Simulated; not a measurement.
The system is ThSb.

```
Th Sb
1.0
     0.00000    3.15900    3.15900
     3.15900    0.00000    3.15900
     3.15900    3.15900    0.00000
Th Sb
1 1
Direct
  0.00000 0.00000 0.00000
  0.50000 0.50000 0.50000
```

- Program: an electronic-structure code
- Task: relaxation of cell and atoms
- Functional: RPBE
- Potentials or basis: built-in PAW
- Cutoff: 420 eV (not typed: the program's choice for these potentials)
- k mesh: 7 × 7 × 7
- Occupations: fermi-dirac, width 0.05 eV
- Spin: no spin polarisation

At the start: volume 31.52 Å³/atom.

Problem. Where does the relaxation end?

Solution. It ends after 4 steps and the volume is 32.94 Å³/atom (+4.5 %); space group Fm-3m (No. 225, to 0.05 Å).

Step by step:
| step | energy change (eV) | largest force (eV/Å) | volume (Å³) |
| --- | --- | --- | --- |
| 1 | 0.0000 | 0.0000 | 63.05 |
| 2 | -0.0294 | 0.0000 | 66.15 |
| 3 | -0.0298 | 0.0000 | 65.87 |
| 4 | -0.0301 | 0.0000 | 65.87 |

Final structure:
```
Th Sb
1.0
     0.00000    3.20548    3.20548
     3.20548    0.00000    3.20548
     3.20548    3.20548    0.00000
Th Sb
1 1
Direct
  0.00000 0.00000 0.00000
  0.50000 0.50000 0.50000
```

Caveat: the plane-wave basis is chosen anew once the cell has moved, so the energies of steps on either side of that aren't comparable; the PAW data sets come from PBE, with cores solved anew for the run's functional, which leaves a small shift of forces and pressure.

The RPBE cell relaxation behind this (2 atoms in its input) took 5.1 s of wall time on 2 threads of Arm Neoverse V1, with a peak memory of 0.36 GiB. Command: `dft run input.yaml --threads 2 --pin off --max-ram 5632MiB --backend cpu --events-out ev --progress --plain --runs-dir out`. The host was shared, and the program was a development build.
